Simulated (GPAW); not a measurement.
Crystal: CuAu.

```
CELL_PARAMETERS angstrom
2.81075 0.00000 0.00000
0.00000 2.81075 0.00000
0.00000 0.00000 3.68500
ATOMIC_POSITIONS crystal
Au 0.00000 0.00000 0.00000
Cu 0.50000 0.50000 0.50000
```

| Property | Result |
| --- | --- |
| Program | GPAW 26.7.0 |
| Task | relaxation of cell and atoms |
| Functional | PBEsol |
| Dispersion | D4 |
| Potentials or basis | PAW data sets generated in the run's folder for this functional |
| Cutoff | 600 eV |
| Basis | pw |
| k mesh | 9 × 9 × 7 |
| Occupations | fermi-dirac, width 0.05 eV |
| Spin | no spin polarisation |

At the start: pressure -4.8 GPa; volume 14.56 Å³/atom.

**Question.** Where does the relaxation end?

**Answer.** Over 8 steps the energy falls by 6.4 meV/atom and the volume is 14.15 Å³/atom (-2.8 %); space group P4/mmm (No. 123, to 0.05 Å).

Step by step:
| step | energy change (eV) | largest force (eV/Å) | pressure (GPa) | volume (Å³) |
| --- | --- | --- | --- | --- |
| 1 | 0.0000 | 0.0000 | -4.80 | 29.11 |
| 2 | -0.0067 | 0.0000 | -3.30 | 28.84 |
| 3 | -0.0121 | 0.0000 | 0.22 | 28.26 |
| 4 | -0.0122 | 0.0000 | 0.04 | 28.29 |
| 5 | -0.0124 | 0.0000 | -0.22 | 28.33 |
| 6 | -0.0126 | 0.0000 | -0.34 | 28.34 |
| 7 | -0.0127 | 0.0000 | -0.21 | 28.32 |
| 8 | -0.0127 | 0.0000 | -0.05 | 28.29 |

Final structure:
```yaml
crystal:
  lattice:
    - [2.79567, 0.00000, 0.00000]
    - [0.00000, 2.79567, 0.00000]
    - [0.00000, 0.00000, 3.61988]
  atoms:
    - { symbol: Au, position: [0.00000, 0.00000, 0.00000] }
    - { symbol: Cu, position: [0.50000, 0.50000, 0.50000] }
```

Caveat: with these Cu and Au data sets, volumes or pressures lay over 1.5 % or 2 GPa off other programs in two to four cells of ten; the real-space grid changes only in steps as the cell moves; pairwise dispersion overbinds metals, which lowers pressure and volume.

Run time: the PBEsol+D4 cell relaxation behind this (2 atoms in its input) took 2.7 min of wall time on one thread of Arm Neoverse V1. The host was shared, so the time is rough.
